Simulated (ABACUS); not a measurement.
**HgF2 under changes of volume**

One of the cells (14.169 Å³/atom); the others are scaled copies at fixed shape and fractional positions:

```
Hg F
1.0
     0.00000    2.77000    2.77000
     2.77000    0.00000    2.77000
     2.77000    2.77000    0.00000
Hg F
1 2
Direct
  0.00000 0.00000 0.00000
  0.75000 0.75000 0.75000
  0.25000 0.25000 0.25000
```

- Program: ABACUS 3.10.1
- Functional: PBEsol
- Potentials or basis: PseudoDojo NC SR 0.4.1 PBEsol standard
- Cutoff: 1143 eV
- Density cutoff: 4572 eV
- Basis: plane waves
- k mesh: 8 × 8 × 8
- Occupations: fermi-dirac, width 0.05 eV
- Spin: no spin polarisation

```tsv
volume (Å³/atom)	energy over the lowest point (meV/atom)	pressure (GPa)
13.319	15.84	6.8
13.603	?	?
13.886	1.12	1.7
14.169	0.00	-0.4
14.453	2.42	-2.3
14.736	7.96	-3.9
15.019	16.27	-5.4
```

Q: What does the run at 13.603 Å³/atom give?

A: Energy over the lowest point 6.22 meV/atom; pressure 4.1 GPa.

Worked out: A Birch-Murnaghan fit of order 3 (a polynomial in V^(-2/3)) to the other rows has its minimum at 14.11 Å³/atom with B0 = V·E''(V) = 102 GPa and B' = 5.0. It gives 6.22 meV/atom at 13.603 Å³/atom, against the run's 6.22, and -dE/dV = 4.1 GPa, against 4.1.

Energies are extrapolated to zero smearing.

Time and hardware: 7 timed runs behind this (PBEsol equation of state; inputs of 3 atoms) took 7.2 to 8.4 s of wall time each (median 7.5 s), on 4 MPI ranks of Intel Xeon 6975P-C (Granite Rapids). Launch command: `OMP_NUM_THREADS=1 mpirun -np 4 abacus > log`. The hosts were shared with other jobs, which can slow a run.
